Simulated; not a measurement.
# Y2C (P1): convergence with k mesh

Aim: find how far k mesh must go before the results for Y2C settle, at PBEsol. This setting moves, with any that are tied to it; all else stays.

All numbers are computed with an electronic-structure code; they aren't measurements. Logs are shortened: lines on timing, memory, paths and dates and some standing lists are left out, and cuts for length are marked.

## (1) The cell of the first run

The typed cell holds 3 atoms: a = 6.343 Å, b = 6.343 Å, c = 6.343 Å, α = 33.20°, β = 33.20°, γ = 33.20°.

The cell isn't the ideal one: atoms moved at random, drawn with an rms of 0.05 Å.

## (2) With k mesh 3 × 3 × 3

The input, input.yaml:

```yaml
crystal:
  lattice:
    - [1.812415, 1.0463982881, 5.988]
    - [-1.812415, 1.0463982881, 5.988]
    - [0.0, -2.0927965763, 5.988]
  atoms:
    - { symbol: "Y", position: [0.751321, 0.743465, 0.735947] }
    - { symbol: "Y", position: [0.257358, 0.263164, 0.248436] }
    - { symbol: C, position: [-0.012957, 0.001033, 0.008601] }
hamiltonian:
  xc: pbesol
  pseudopotentials: { kind: paw, level: accurate }
kpoints:
  mp_grid: { grid: [3, 3, 3] }
scf:
  occupations: { method: gaussian, width: 0.1 }
output:
  forces: true
  stress: true
  eigenvalues: true
```

Potentials or basis: built-in PAW earlier set.

Run with:

```sh
$ dft run input.yaml --threads 2 --pin off --max-ram 5632MiB --backend cpu --events-out ev --progress --plain --runs-dir out
```

Run time: 2.4 s. Hardware: 2 threads of Arm Neoverse V2, shared host; peak memory 0.38 GiB.

What came out:

- Free energy: -7838.8393 eV
- Pressure: -3.8 GPa
- Largest force: 1.093 eV/Å

## (3) With k mesh 4 × 4 × 4

Changes to input.yaml since step 2:

```diff
@@ -13,3 +13,3 @@
 kpoints:
-  mp_grid: { grid: [3, 3, 3] }
+  mp_grid: { grid: [4, 4, 4] }
 scf:
```

Potentials or basis: built-in PAW earlier set.

Run with:

```sh
$ dft run input.yaml --threads 2 --pin off --max-ram 5632MiB --backend cpu --events-out ev --progress --plain --runs-dir out
```

Run time: 3.8 s. Hardware: 2 threads of Arm Neoverse V2, shared host; peak memory 0.42 GiB.

Results:

```yaml
Free_energy: -7838.8551 eV
Pressure: -4.1 GPa
Largest_force: 1.121 eV/Å
Band_gap_on_the_k_mesh: none (metal or under the smearing width)
```

## (4) With k mesh 5 × 5 × 5

Changes to input.yaml since step 3:

```diff
@@ -13,3 +13,3 @@
 kpoints:
-  mp_grid: { grid: [4, 4, 4] }
+  mp_grid: { grid: [5, 5, 5] }
 scf:
```

Run with:

```sh
$ dft run input.yaml --threads 2 --pin off --max-ram 5632MiB --backend cpu --events-out ev --progress --plain --runs-dir out
```

Wall time 6.9 s (2 threads of Arm Neoverse V2, shared host); peak memory 0.48 GiB.

What came out:

```
Free energy            : -7838.8411 eV
Pressure               : -3.8 GPa
Largest force          : 1.039 eV/Å
Band gap on the k mesh : none (metal or under the smearing width)
```

## (5) With k mesh 6 × 6 × 6

Changes to input.yaml since step 4:

```diff
@@ -13,3 +13,3 @@
 kpoints:
-  mp_grid: { grid: [5, 5, 5] }
+  mp_grid: { grid: [6, 6, 6] }
 scf:
```

Run with:

```sh
$ dft run input.yaml --threads 2 --pin off --max-ram 5632MiB --backend cpu --events-out ev --progress --plain --runs-dir out
```

Wall time 14 s (2 threads of Arm Neoverse V2, shared host); peak memory 0.59 GiB.

What came out:

| Item | Value |
| --- | --- |
| Free energy | -7838.8431 eV |
| Pressure | -3.5 GPa |
| Largest force | 0.972 eV/Å |
| Band gap on the k mesh | none (metal or under the smearing width) |

## (6) With k mesh 8 × 8 × 8

Changes to input.yaml since step 5:

```diff
@@ -13,3 +13,3 @@
 kpoints:
-  mp_grid: { grid: [6, 6, 6] }
+  mp_grid: { grid: [8, 8, 8] }
 scf:
```

Potentials or basis: built-in PAW earlier set.

Run with:

```sh
$ dft run input.yaml --threads 2 --pin off --max-ram 5632MiB --backend cpu --events-out ev --progress --plain --runs-dir out
```

It took 26 s on 2 threads of Arm Neoverse V2, shared host; peak memory 0.93 GiB.

The run converged. Its results:

- Free energy: -7838.8385 eV
- Pressure: -3.6 GPa
- Largest force: 1.004 eV/Å
- Band gap on the k mesh: none (metal or under the smearing width)

## (7) With k mesh 10 × 10 × 10

Changes to input.yaml since step 6:

```diff
@@ -13,3 +13,3 @@
 kpoints:
-  mp_grid: { grid: [8, 8, 8] }
+  mp_grid: { grid: [10, 10, 10] }
 scf:
```

Run with:

```sh
$ dft run input.yaml --threads 2 --pin off --max-ram 5632MiB --backend cpu --events-out ev --progress --plain --runs-dir out
```

Wall time 51 s (2 threads of Arm Neoverse V2, shared host); peak memory 1.5 GiB.

Results (log left out):

```
Free energy            : -7838.8378 eV
Pressure               : -3.6 GPa
Largest force          : 1.015 eV/Å
Band gap on the k mesh : none (metal or under the smearing width)
```

## (8) With k mesh 12 × 12 × 12

Changes to input.yaml since step 7:

```diff
@@ -13,3 +13,3 @@
 kpoints:
-  mp_grid: { grid: [10, 10, 10] }
+  mp_grid: { grid: [12, 12, 12] }
 scf:
```

Run with:

```sh
$ dft run input.yaml --threads 2 --pin off --max-ram 5632MiB --backend cpu --events-out ev --progress --plain --runs-dir out
```

Wall time 88 s (2 threads of Arm Neoverse V2, shared host); peak memory 2.3 GiB.

The run converged. Its results:

- Free energy: -7838.8373 eV
- Pressure: -3.6 GPa
- Largest force: 1.015 eV/Å
- Band gap on the k mesh: none (metal or under the smearing width)

## (9) With k mesh 14 × 14 × 14

Changes to input.yaml since step 8:

```diff
@@ -13,3 +13,3 @@
 kpoints:
-  mp_grid: { grid: [12, 12, 12] }
+  mp_grid: { grid: [14, 14, 14] }
 scf:
```

Potentials or basis: built-in PAW earlier set.

Run with:

```sh
$ dft run input.yaml --threads 2 --pin off --max-ram 5632MiB --backend cpu --events-out ev --progress --plain --runs-dir out
```

What it wrote:

```text
Warning: RAYON_NUM_THREADS=2 ignored (pool sized by the plan → 2); use --threads N
basis.fft_grid_basis auto: the FFT boxes are laid along the combinations [[1, 0, -1], [0, 1, -1], [0, 0, 1]] of the cell's own vectors, 3.625, 3.625 and 6.343 Å long. The dense box has 36×36×60 points. Along the cell's own vectors, as sized, it would have 60×60×60, 2.78 times as many. basis.fft_grid_basis: typed keeps the cell's own vectors: state it where this run's energies or levels are differenced outside the engine with another run's, or held beside a run that keeps those vectors.
Engine: dft, aarch64-unknown-linux-gnu
Pseudopotentials: kind: paw, level: accurate
Pseudopotential: Y, paw, valence charge 11, recommended cutoff 480 eV (high), Y.paw
Pseudopotential: C, paw, valence charge 4, recommended cutoff 800 eV (normal), C.paw#accurate
Functional definition: PBEsol
  exchange = pbesol_x
  correlation = pbesol_c
Crystal: 3 atoms, lattice volume = 68.138 Å³
Basis set: ecut = 800 eV, 3519 PW (Γ), FFT grids on a1−a3, a2−a3, a3, exchange–correlation on 72×72×120 points (8 copies of the dense FFT grid, shifted against one another)
Bands: 17, of which v1, the nominal top of the filled ones, is band 13 counted from 1 (12 counted from 0)
Symmetry: 1 space group operations
Space group: P1 (ITA 1), of the structure as read, at distance tolerance 4.1e-5 Å
k-points: 1376 of 2744 (time reversal used)
Non-local potential: Y, projectors of the file, l = 0: 2, l = 1: 2, l = 2: 2, l = 3: 1
Non-local potential: C, projectors of the file, l = 0: 2, l = 1: 2, l = 2: 2, l = 3: 1, l = 4: 1
PAW form: soft (Blöchl's): semilocal exchange-correlation on the pseudo side does not see the compensation charge
PAW frozen core: Y, as the file was generated: its core relaxes under this functional
PAW frozen core: C, regenerated for the run's functional, and the local potential with it (the file was generated under x = pbe(κ = 0.804, μ = 0.2195149727645171), c = pbe(β = 0.06672455060314922))
PAW one-centre angular grid: Y, 590 points (default); XC on 64 Gauss nodes
PAW one-centre angular grid: C, 194 points (default); XC on 64 Gauss nodes
Initial density: superposition of atomic densities (chi_scale 0.1, normalization cell, long waves kept (reshape's long-wave potential 0.07 eV rms))
Initial wavefunctions: pseudopotential atomic-orbital guess
Functional: x = pbesol(κ = 0.804, μ = 0.12345679012345678), c = pbesol(β = 0.046)
SCF iter   1: F=—  HF=-7839.717020 eV  |F-HF|=—  |Δ(HF+E_count)|=         —  Δρ=5.01e-2  dr2=4.60e0  ethr=3.10e-3  ⟨swp⟩=5.9  Hψ=120002  notcnv=0
preconditioner: auto → Kerker (q_TF=auto, 2.324 Å⁻¹)  [metal: Δε(μ)=0.001 eV  Ē_g=5.772 eV  σ=0.100 eV  W_gap=0.00  n_scr=16 (ndim 8)  ℏωp=14.2 eV  f_vac=0.000  D(μ)=3.02/eV (n_scr^D=28)]
SCF iter   2: F=—  HF=-7838.957413 eV  |F-HF|=—  |Δ(HF+E_count)|=   7.60e-1  Δρ=2.03e-2  dr2=5.88e-1  ethr=3.10e-3  ⟨swp⟩=2.8  Hψ=49396  notcnv=0
SCF iter   3: F=—  HF=-7838.869954 eV  |F-HF|=—  |Δ(HF+E_count)|=   8.75e-2  Δρ=1.06e-2  dr2=1.68e-1  ethr=2.26e-3  ⟨swp⟩=1.0  Hψ=28080  notcnv=0
SCF iter   4: F=—  HF=-7838.837215 eV  |F-HF|=—  |Δ(HF+E_count)|=   3.27e-2  Δρ=1.36e-3  dr2=1.56e-3  ethr=6.46e-4  ⟨swp⟩=2.3  Hψ=34927  notcnv=0
SCF iter   5: F=—  HF=-7838.837321 eV  |F-HF|=—  |Δ(HF+E_count)|=   1.07e-4  Δρ=2.96e-4  dr2=7.52e-5  ethr=5.99e-6  ⟨swp⟩=2.7  Hψ=46389  notcnv=0
SCF iter   6: F=—  HF=-7838.837218 eV  |F-HF|=—  |Δ(HF+E_count)|=   1.03e-4  Δρ=5.64e-5  dr2=3.14e-6  ethr=2.89e-7  ⟨swp⟩=2.3  Hψ=32210  notcnv=0
SCF iter   7: F=—  HF=-7838.837218 eV  |F-HF|=—  |Δ(HF+E_count)|=   3.32e-9  Δρ=1.13e-5  dr2=1.10e-7  ethr=1.21e-8  ⟨swp⟩=2.2  Hψ=33275  notcnv=0
SCF iter   8: F=-7838.837218 eV  HF=-7838.837218 eV  |F-HF|=5.10e-9  |Δ(HF+E_count)|=   2.70e-9  Δρ=2.35e-6  dr2=7.53e-9  ethr=3.85e-10  ⟨swp⟩=7.1  Hψ=124646  notcnv=0
SCF 1 converged in 8 iterations: F = -7838.837218 eV  dr2 = 7.53e-9
SCF converged after 8 iterations
Free energy (F): -7838.837218 eV
Harris-Foulkes:  -7838.837218 eV  (|F-HF|=5.10e-9)
Internal energy: -7838.821055 eV  (E = F + TS)
E sigma→0 (E₀):  -7838.829136 eV
Entropy (-TS):   -0.016164 eV (-5.388 meV/atom)
Fermi energy:    9.676216 eV
--- Per-component energies (eV) ---
  E_band       = -207.483533
  E_kinetic    = 796.498286
  E_local      = -1759.929657  (includes V_loc(G=0)·N_el)
  E_nonlocal   = 426.882127
  E_hartree    = 423.180068
  E_xc         = -562.195652
  E_vxc        = -527.214848  (∫ρ·V_xc dr)
  E_paw        = -5444.605438  (= ΣΔE_a, less E_core_relax)
  E_vpaw       = 9.919004  (= ΣTr[D̂ρ^β], less what the cores' own moments, if any, meet on the grid)
  E_core_relax = -0.007578  (the energy of the cores' relaxation)
  E_aug_tail   = 0.000053  (compensation charges beyond the density's cutoff)
  E_ewald      = -1718.664479
  E_core_change = 0.021216  (= ΣΔE_core)
  E_smearing   = -0.016164  (= −TS)
  E_closure    = 0.000000  (closes the sum)
  Σ components = -7838.837218   (vs F -7838.837218, Δ=0.00e0)
--- Forces (eV/Å), atoms counted from 1 ---
  atom   1  Y     -0.07396314    -0.06634011    -1.00837682
  atom   2  Y      0.01289362    -0.07605103     0.91367084
  atom   3  C      0.06106845     0.14238898     0.09470486
  max |Σ_I F_I| component: 2.15e-6 eV/Å
--- Stress (GPa, compression-positive) ---
       -3.764640      -0.014824      -0.197583
       -0.014824      -3.862964       0.025503
       -0.197583       0.025503      -3.299169
  P = ⅓ Tr σ = -3.6423 GPa (-36.423 kbar)
--- Band table (eV; the first three rows and the last of 1376) ---
  k-point 0: bands = ["-32.2148", "-32.1182", "-12.5711", "-12.0738", "-12.0637", "-11.9779", "-11.9700", "-11.9661", "0.6379", "6.4475", "7.7899", "8.5765", "8.5966", "11.8413", "11.8472", "11.9004", "13.5060"]
  k-point 1: bands = ["-32.2122", "-32.1167", "-12.5614", "-12.0900", "-12.0767", "-12.0007", "-11.9745", "-11.9686", "0.6830", "6.5382", "7.6207", "8.6042", "8.7369", "11.6649", "11.9112", "11.9538", "12.9635"]
  k-point 2: bands = ["-32.2049", "-32.1126", "-12.5340", "-12.1539", "-12.0930", "-12.0633", "-11.9877", "-11.9775", "0.8042", "6.7950", "7.3469", "8.6538", "8.9337", "11.2453", "12.0854", "12.0962", "12.2899"]
  k-point 1375: bands = ["-32.2063", "-32.1268", "-12.4175", "-12.1366", "-12.0648", "-12.0525", "-11.9894", "-11.9779", "0.7865", "5.7733", "8.6572", "8.6738", "9.2642", "10.5496", "12.0600", "12.0799", "13.4197"]
```

Wall time 2.3 min (2 threads of Arm Neoverse V2, shared host); peak memory 3.4 GiB.

What came out:

```
Free energy            : -7838.8372 eV
Pressure               : -3.6 GPa
Largest force          : 1.013 eV/Å
Band gap on the k mesh : none (metal or under the smearing width)
```

## (10) The series at a glance

| k mesh | energy less the tightest run, at zero smearing (meV/atom) | pressure (GPa) | largest force (eV/Å) | SCF cycles | CPU time (s) | peak memory (GiB) |
| --- | --- | --- | --- | --- | --- | --- |
| 3 × 3 × 3 | -0.06 | -3.84 | 1.093 | 10 | 4.5 | 0.38 |
| 4 × 4 × 4 | -4.75 | -4.09 | 1.121 | 8 | 7.4 | 0.42 |
| 5 × 5 × 5 | -1.15 | -3.83 | 1.039 | 8 | 14 | 0.48 |
| 6 × 6 × 6 | -2.41 | -3.48 | 0.972 | 10 | 27 | 0.59 |
| 8 × 8 × 8 | -0.69 | -3.62 | 1.004 | 7 | 52 | 0.93 |
| 10 × 10 × 10 | -0.47 | -3.64 | 1.015 | 8 | 100 | 1.5 |
| 12 × 12 × 12 | -0.08 | -3.64 | 1.015 | 7 | 170 | 2.3 |
| 14 × 14 × 14 | 0.00 | -3.64 | 1.013 | 8 | 280 | 3.4 |

Against the tightest run, the energy stays within 1 meV/atom from 8 × 8 × 8 on; the pressure stays within 0.1 GPa from 8 × 8 × 8 on; the largest force stays within 0.005 eV/Å from 10 × 10 × 10 on. Meshes of other sizes hit other points, so gaps and Fermi surfaces needn't settle smoothly. The tightest run that finished is the yardstick and may itself not be fully converged.

Caveats: the PAW data sets come from PBE, with cores solved anew for the run's functional, which leaves a small shift of forces and pressure.
